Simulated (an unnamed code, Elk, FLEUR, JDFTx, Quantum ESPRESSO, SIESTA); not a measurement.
**LiF: programs and potentials compared**

```
CELL_PARAMETERS angstrom
0.00000 2.01400 2.01400
2.01400 0.00000 2.01400
2.01400 2.01400 0.00000
ATOMIC_POSITIONS crystal
F 0.50000 0.50000 0.50000
Li 0.00000 0.00000 0.00000
```

Alike in all runs: task band structure; functional LDA; k mesh 11 × 11 × 11; occupations fermi-dirac, width 0.05 eV; no spin polarisation; no spin-orbit coupling. LDA stands for any of its common fits. Pressure is positive in compression and, in plane waves, holds the error of the finite cutoff. Gaps are the smaller of the mesh's and the band path's.

| program and potentials | plane-wave cutoff (eV) | notes | band gap (eV) | pressure (GPa) |
| --- | --- | --- | --- | --- |
| SIESTA, files PseudoDojo sr-lda-0.4.1-standard, DZP (energy shift 0.003 Ry; two zetas on semicore shells) | - | atomic basis | 8.82 | -6.03 |
| FLEUR, all-electron, FLAPW | - | - | 8.82 | - |
| JDFTx, PseudoDojo-SR-LDA-0.4.1-standard with smoothed tails | 1143 | - | 8.86 | - |
| unnamed code, all-electron LAPW, scalar-relativistic | - | - | 8.82 | -6.39 |
| Quantum ESPRESSO, PseudoDojo 0.4.1 SR LDA standard | 1143 | - | 8.86 | -6.66 |
| Elk, all-electron APW+lo | - | - | 8.82 | - |
| JDFTx, PseudoDojo-SR-LDA-0.4.1-standard | 1143 | - | 8.86 | - |

The band gap spans 8.82 (FLEUR, all-electron, FLAPW) to 8.86 eV (JDFTx, PseudoDojo-SR-LDA-0.4.1-standard with smoothed tails), with all-electron results at 8.82. The pressure spans -6.66 (Quantum ESPRESSO, PseudoDojo 0.4.1 SR LDA standard) to -6.03 GPa (SIESTA, files PseudoDojo sr-lda-0.4.1-standard, DZP (energy shift 0.003 Ry; two zetas on semicore shells)), with all-electron results at -6.39. The paths' points differ, which is worth about 0.01 eV. Rows in atomic bases carry the error of their basis and grid, which can be large.

The functional is the same throughout but for its coding, so the spread measures potentials, basis and numerics; runs on potential files found faulty are left out.

Wall times with 2 atoms in the input: LDA band structure in the unnamed code, 10 s on one thread. The hosts were shared, and the unnamed code was a development build. Quantum ESPRESSO was version 7.5.
